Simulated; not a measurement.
## The bulk modulus of K3NaSe2O8 from a series of volumes

Reference cell: an entry of the Crystallography Open Database (COD), ions relaxed with PBE at fixed cell.

```cif
data_structure
_symmetry_space_group_name_H-M 'P 1'
_symmetry_Int_Tables_number 1
_cell_length_a 5.8670
_cell_length_b 5.8670
_cell_length_c 15.0210
_cell_angle_alpha 90.000
_cell_angle_beta 90.000
_cell_angle_gamma 60.000
_cell_volume 447.78
loop_
_atom_site_label
_atom_site_type_symbol
_atom_site_fract_x
_atom_site_fract_y
_atom_site_fract_z
_atom_site_occupancy
K1 K 0.69824 0.64619 0.41144 1
K2 K 0.35381 0.30176 0.08856 1
K3 K 0.30176 0.35381 0.58856 1
K4 K 0.64619 0.69824 0.91144 1
K5 K 0.05562 0.94438 0.25000 1
K6 K 0.94438 0.05562 0.75000 1
Na7 Na 0.00000 0.00000 0.00000 1
Na8 Na 0.00000 0.00000 0.50000 1
Se9 Se 0.68082 0.64390 0.13606 1
Se10 Se 0.35610 0.31918 0.36394 1
Se11 Se 0.31918 0.35610 0.86394 1
Se12 Se 0.64390 0.68082 0.63606 1
O13 O 0.62028 0.72185 0.24221 1
O14 O 0.27815 0.37972 0.25779 1
O15 O 0.37972 0.27815 0.75779 1
O16 O 0.72185 0.62028 0.74221 1
O17 O 0.39426 0.77378 0.08119 1
O18 O 0.22622 0.60574 0.41881 1
O19 O 0.60574 0.22622 0.91881 1
O20 O 0.77378 0.39426 0.58119 1
O21 O 0.84337 0.31958 0.11886 1
O22 O 0.68042 0.15663 0.38114 1
O23 O 0.15663 0.68042 0.88114 1
O24 O 0.31958 0.84337 0.61886 1
O25 O 0.85398 0.77185 0.09214 1
O26 O 0.22815 0.14602 0.40786 1
O27 O 0.14602 0.22815 0.90786 1
O28 O 0.77185 0.85398 0.59214 1
```

Atom numbers follow the list; atoms alike are taken as one site, whose name carries the number of the first.

The numbers come from a DFT calculation (PBE, plane waves and PAW, scalar-relativistic, 420 eV cutoff, Γ-centred 4×4×2 k-points, Fermi–Dirac smearing 0.02 eV).

The cell is scaled uniformly, and the ions relax again at each size.

| V/V₀ | pressure (GPa) | gap on the k-mesh (eV) |
| --- | --- | --- |
| 0.95 | 4.2 | 3.93 |
| 0.96 | 3.7 | 3.90 |
| 0.99 | ? | ? |
| 1.00 | 2.0 | 3.82 |
| 1.01 | 1.6 | 3.80 |

(1) Estimate the row at V/V₀ = 0.99 and the bulk modulus.

Results:

(1) pressure (GPa): 2.4; gap on the k-mesh (eV): 3.83. Worked: a parabola in ln(V/V₀) through the other 4 rows gives 2.4 GPa there. It crosses zero pressure at V/V₀ = 1.075, the equilibrium volume of this functional, where the bulk modulus is B = −dP/d ln V = 19 GPa. The shape of the cell is held, so in this non-cubic crystal both values are those of uniform scaling, and B is an upper bound to the hydrostatic one. The gap falls as the cell grows, by 0.021 eV per per cent of volume.

PBE gaps are too small, by a third to a half in many semiconductors; their changes with volume are better.

Time and hardware: 5 timed runs behind this (inputs of 28 atoms) took 32 to 52 s of wall time each (median 35 s), on 4 threads of Intel Xeon 6975P-C (Granite Rapids). Launch command: `dft run input.yaml --threads 4 --pin off --max-ram 8192MiB --backend cpu --events-out ev --progress --plain --runs-dir out`. The hosts were shared with other jobs. The program was a development build.
